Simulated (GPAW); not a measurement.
# BaO2 (I4/mmm) in GPAW: single point with PBEsol

Aim: the single point of BaO2 with PBEsol.

Program: GPAW 26.7.0. These are calculated values, not measurements. Logs are shortened: lines on timing, memory, paths and dates and some standing lists are left out, and cuts for length are marked. The log counts tension as positive stress, the text compression.

**1. Starting point**

The structure is tetragonal, space group I4/mmm (No. 139). Conventional cell: a = 3.802 Å, b = 3.802 Å, c = 6.779 Å, α = 90.00°, β = 90.00°, γ = 90.00°. Ba (site symmetry 4/mmm) has 10 O at 2.65 to 2.79 Å as nearest neighbours. O (site symmetry 4mm) is surrounded by 1 O at 1.48 Å.

**2. Single point, PBEsol**

run.py

```python
from ase.dft.bandgap import bandgap
from ase.io import read, write
from ase.units import GPa
from gpaw import GPAW, PW, setup_paths

setup_paths.insert(0, '.')

atoms = read('BaO2.cif')

calc = GPAW(mode=PW(600),
            xc='PBEsol',
            kpts={'size': (8, 8, 8), 'gamma': True},
            occupations={'name': 'fermi-dirac', 'width': 0.05},
            nbands=21,
            maxiter=120,
            txt='gpaw.txt')
atoms.calc = calc
energy = atoms.get_potential_energy()
forces = atoms.get_forces()
stress = atoms.get_stress()
calc.write('gs.gpw')
write('result.traj', atoms)
print(f'Energy: {energy:.6f} eV')
print('Forces (eV/A):')
print(forces.round(4))
print('Stress (GPa):', (stress / GPa).round(3))
print('Fermi level:', round(calc.get_fermi_level(), 4), 'eV')
print(f'Gap: {bandgap(calc)[0]:.4f} eV, direct: {bandgap(calc, direct=True)[0]:.4f} eV')
```

BaO2.cif

```cif
data_BaO2
_cell_length_a 4.32590288
_cell_length_b 4.32590288
_cell_length_c 4.32590288
_cell_angle_alpha 127.86884085
_cell_angle_beta 127.86884085
_cell_angle_gamma 76.83759718
_space_group_name_H-M_alt 'P1'
_space_group_name_Hall 'P 1'
_space_group_IT_number 1
loop_
_space_group_symop_operation_xyz
'x,y,z'
loop_
_atom_site_label
_atom_site_type_symbol
_atom_site_symmetry_multiplicity
_atom_site_Wyckoff_symbol
_atom_site_fract_x
_atom_site_fract_y
_atom_site_fract_z
_atom_site_occupancy
Ba1 Ba 1 a 0.0000000000 0.0000000000 0.0000000000 1
O1 O 1 a 0.6093000000 0.6093000000 0.0000000000 1
O2 O 1 a 0.3907000000 0.3907000000 0.0000000000 1
```

Potentials or basis: PAW data sets generated in the run's folder for this functional, pw.

Launch:

```
$ gpaw-setup -f PBEsol Ba O
$ OMP_NUM_THREADS=1 python run.py
```

gpaw.txt:

```text
__  _  _
 | _ |_)|_||  |
 |__||  | ||/\| - 26.7.0

Input parameters:
  mode=PW(ecut=600.0),
  kpts=MonkhorstPack(size=(8, 8, 8), gamma=True),
  maxiter=120,
  nbands=21,
  occupations=Occupations(name='fermi-dirac', width=0.05),
  xc=XC(name='PBEsol')

Diagonalizing LCAO Hamiltonian
Converting LCAO to pw mode

             O   O
       Ba

Atoms  # Å, Bohr magnetons
|   | symbol |        x |        y |        z |    initial magnetic moments |
|---|--------|----------|----------|----------|-----------------------------|
| 0 |     Ba | 0.000000 | 0.000000 | 0.000000 | ( 0.0000,  0.0000,  0.0000) |
| 1 |      O | 3.235970 | 2.566527 | 0.000000 | ( 0.0000,  0.0000,  0.0000) |
| 2 |      O | 2.074993 | 1.645728 | 0.000000 | ( 0.0000,  0.0000,  0.0000) |

Unit cell  # Å
| periodic |         x |         y |        z |  lengths |     angles |
|----------|-----------|-----------|----------|----------|------------|
|      yes |  4.325903 |  0.000000 | 0.000000 | 4.325903 | 127.868841 |
|      yes |  0.985060 |  4.212255 | 0.000000 | 4.325903 | 127.868841 |
|      yes | -2.655481 | -2.106128 | 2.688137 | 4.325903 |  76.837597 |

Number of symmetries: 16
Symmetry operations  # r_c * U_cc + t_c -> r_c
|    | kind |            matrix            |
|----|------|------------------------------|
|  0 |  σ   |  1, 1, 1,  0, 0,-1,  0,-1, 0 |
|  1 |  C4  |  1, 1, 1,  0, 0,-1, -1, 0, 0 |
|  2 |  E   |  1, 0, 0,  0, 1, 0,  0, 0, 1 |
|  3 |  σ   |  1, 0, 0,  0, 1, 0, -1,-1,-1 |
|  4 |  σ   |  0, 1, 0,  1, 0, 0,  0, 0, 1 |
|  5 |  C2  |  0, 1, 0,  1, 0, 0, -1,-1,-1 |
|  6 |  C2  |  0, 0, 1, -1,-1,-1,  1, 0, 0 |
|  7 |  S4  |  0, 0, 1, -1,-1,-1,  0, 1, 0 |
|  8 |  C4  |  0, 0,-1,  1, 1, 1,  0,-1, 0 |
|  9 |  σ   |  0, 0,-1,  1, 1, 1, -1, 0, 0 |
| 10 |  σ   |  0,-1, 0, -1, 0, 0,  1, 1, 1 |
| 11 |  C2  |  0,-1, 0, -1, 0, 0,  0, 0,-1 |
| 12 |  C2  | -1, 0, 0,  0,-1, 0,  1, 1, 1 |
| 13 |  i   | -1, 0, 0,  0,-1, 0,  0, 0,-1 |
| 14 |  S4  | -1,-1,-1,  0, 0, 1,  1, 0, 0 |
| 15 |  C2  | -1,-1,-1,  0, 0, 1,  0, 1, 0 |

BZ-sampling:
  Number of BZ points: 512
  Number of IBZ points: 59

  Monkhorst-Pack size: [8, 8, 8]
  Monkhorst-Pack shift: [0.0625, 0.0625, 0.0625]

K-points  # in reciprocal-cell coordinates
|     |                                coordinates |     weight |
|-----|--------------------------------------------|------------|
|   0 | (  0.00000000,   0.00000000,   0.00000000) | 0.00195312 |
|   1 | (  0.12500000,  -0.12500000,   0.00000000) | 0.00781250 |
|   2 | (  0.12500000,  -0.12500000,   0.12500000) | 0.00781250 |
|   3 | (  0.12500000,   0.00000000,   0.00000000) | 0.01562500 |
|   4 | (  0.12500000,   0.12500000,  -0.12500000) | 0.00390625 |
|   5 | (  0.25000000,  -0.25000000,   0.00000000) | 0.00781250 |
|   6 | (  0.25000000,  -0.25000000,   0.12500000) | 0.01562500 |
|   7 | (  0.25000000,  -0.25000000,   0.25000000) | 0.00781250 |
|   8 | (  0.25000000,  -0.12500000,   0.00000000) | 0.03125000 |
|   9 | (  0.25000000,  -0.12500000,   0.12500000) | 0.01562500 |
| ... |                                            |            |
|  58 | (  0.50000000,   0.50000000,   0.50000000) | 0.00195312 |

Plane wave coefficients: 1661
Cutoff: 600.0 eV

Spin-components: 1 (collinear spins)
Bands:           21
Projectors:      16
Spin-degeneracy: 2
Datatype:        complex128

Parallelization:
  kpt:    1
  domain: 1
  band:   1

Density:
  Valence electrons: 22.0
  Components: 1
  Grid points: [25 25 25]
  Charge: 0.0  # |e|

Potential:
  Grid points: [25 25 25]

species:
  Ba:
    name:    Barium
    Z:       56.0
    valence: 10
    core:    46
    charge:  0.0  # [|e|]
    compensation charges:
      type: gauss
      rc: 0.37  # [Å]
      lmax: 2
    cutoffs:
      filter: 2.06  # [Å]
      core: 2.33  # [Å]
    projectors
    | kind |    occ | energy [eV] | rcut [Å] |
    |------|--------|-------------|----------|
    |   5s |  2.000 |     -33.673 |    1.164 |
    |   6s |  2.000 |      -3.245 |    1.164 |
    |   5p |  6.000 |     -18.749 |    1.164 |
    |    p |        |       0.000 |    1.164 |
    |    d |        |       0.000 |    1.164 |
    |    d |        |      27.211 |    1.164 |

    Using partial waves for Ba as LCAO basis

  O:
    name:    Oxygen
    Z:       8.0
    valence: 6
    core:    2
    charge:  0.0  # [|e|]
    compensation charges:
      type: gauss
      rc: 0.21  # [Å]
      lmax: 2
    cutoffs:
      filter: 1.17  # [Å]
      core: 0.83  # [Å]
    projectors
    | kind |    occ | energy [eV] | rcut [Å] |
    |------|--------|-------------|----------|
    |   2s |  2.000 |     -23.808 |    0.688 |
    |   2p |  4.000 |      -8.972 |    0.598 |
    |    s |        |       3.404 |    0.688 |
    |    p |        |      18.239 |    0.598 |
    |    d |        |       0.000 |    0.619 |

    Using partial waves for O as LCAO basis

Reference energy: -225258.661900  # eV

eigensolver:
  PPCG
  Converge bands: occupied
  niter=2

density mixing:
  MSR1-Mixer
  Pratt-step length: 0.05
  Maximum mixing coefficient: 0.75
  Old densities: 10
  SVD Regularization: 0.005
  Good broyden scale: 1.0
  Trust region scale: 1.0
  Backstep threshold: 4.0
  History deletion threshold: 6.0
  Fourier metric: weight=20.0, sigma=0.015

occupation numbers:
  Fermi-Dirac:
    width: 0.0500  # eV

poisson solver:
  ecut: 4800.0  # eV

xc functional:
  name: PBEsol with 2 nearest neighbor stencil

convergence criteria:
- Maximum [total energy] change in last 3 cyles: 0.0005 eV / valence electron
- Maximum integral of absolute [dens]ity change: 0.0001 electrons / valence electron
- Maximum integral of absolute [eigenst]ate change: 4e-08 eV^2 / valence electron
maximum number of iterations: 120

SCF iterations
|iter     | |      energy | eigst |  dens |
|---------|-|-------------|-------|-------|
|iter:   1| |  -19.608483 | +0.38 |       |
|iter:   2| |  -19.424438 | -1.80 | -1.01 |
|iter:   3| |  -18.636153 | -1.69 | -1.06 |
|iter:   4| |  -18.605747 | -2.92 | -1.58 |
|iter:   5| |  -18.604565 | -3.66 | -2.09 |
|iter:   6| |  -18.604587c| -5.09 | -2.78 |
|iter:   7| |  -18.604618c| -5.95 | -3.27 |
|iter:   8| |  -18.604619c| -7.63c| -3.95 |
|iter:   9| |  -18.604619c| -8.09c| -4.53c|

Converged in 9 steps
Energy contributions relative to reference atoms: (reference = -225258.661900)

Energy contributions:
  Kinetic:          17.571732
  Coulomb:         -15.202338
  Zero:              0.279193
  External:          0.000000
  Xc:              -21.253206
  Entropy:          -0.000000
  Spinorbit:         0.000000
  ----------------------------
  Free energy:     -18.604619
  Extrapolated:    -18.604619

dipole moment: (-1.083753, -0.859551, -31.372099)  # |e|*Ang

Fermi level: 8.148
Eigenvalues  # (at kpt = [0.000, 0.000, 0.000])
| band index |      eig [eV] | occ [0-2] |
|------------|---------------|-----------|
|          0 |       -19.096 |     2.000 |
|        ... |               |           |
|          3 |        -3.806 |     2.000 |
|          4 |        -3.802 |     2.000 |
|          5 |        -3.802 |     2.000 |
|          6 |         0.767 |     2.000 |
|          7 |         3.626 |     2.000 |
|          8 |         3.626 |     2.000 |
|          9 |         5.957 |     2.000 |
|         10 |         5.957 |     2.000 |
|         11 |        10.374 |     0.000 |
|         12 |        11.661 |     0.000 |
|         13 |        12.310 |     0.000 |
|         14 |        14.373 |     0.000 |
|         15 |        14.387 |     0.000 |
|         16 |        15.006 |     0.000 |
|         17 |        15.006 |     0.000 |
|         18 |        16.258 |     0.000 |
|        ... |               |           |
|         20 |        26.837 |     0.000 |

Gap: 2.027 eV
Transition (v -> c):
  (s=0, k=58, n=10, [0.50, 0.50, 0.50]) -> (s=0, k=58, n=11, [0.50, 0.50, 0.50])
No difference between direct/indirect transitions

Forces  # eV/Ang
|        x |        y |       z |
|----------|----------|---------|
| -0.00000 |  0.00000 | 0.00000 |  # Ba   0
| -0.12801 | -0.10152 | 0.00000 |  # O    1
|  0.12801 |  0.10152 | 0.00000 |  # O    2

Stress tensor  # eV/Ang^3
|         x |         y |         z |
|-----------|-----------|-----------|
|  0.024224 | -0.002354 | -0.000000 |
| -0.002354 |  0.025325 | -0.000000 |
| -0.000000 | -0.000000 |  0.027192 |

# Writing to gs.gpw (mode='')
```

It took 29 s on 1 thread of AMD EPYC 7B13 (Zen 3), shared host; peak memory 0.2 GiB.

What came out:

| Quantity | Value |
| --- | --- |
| Free energy | -18.6046 eV |
| Pressure | -4.1 GPa |
| Largest force | 0.163 eV/Å |
| Band gap on the k mesh | 2.03 eV, direct |

Forces in eV/Å, atoms in the order of the input:
```
Ba   0.000  0.000  0.000
O   -0.128 -0.102  0.000
O    0.128  0.102  0.000
```

Caveat: the cutoff is short for stress and forces, so pressures can be off by a GPa or more; spin-orbit coupling is left out, which moves the levels of the heavy elements.
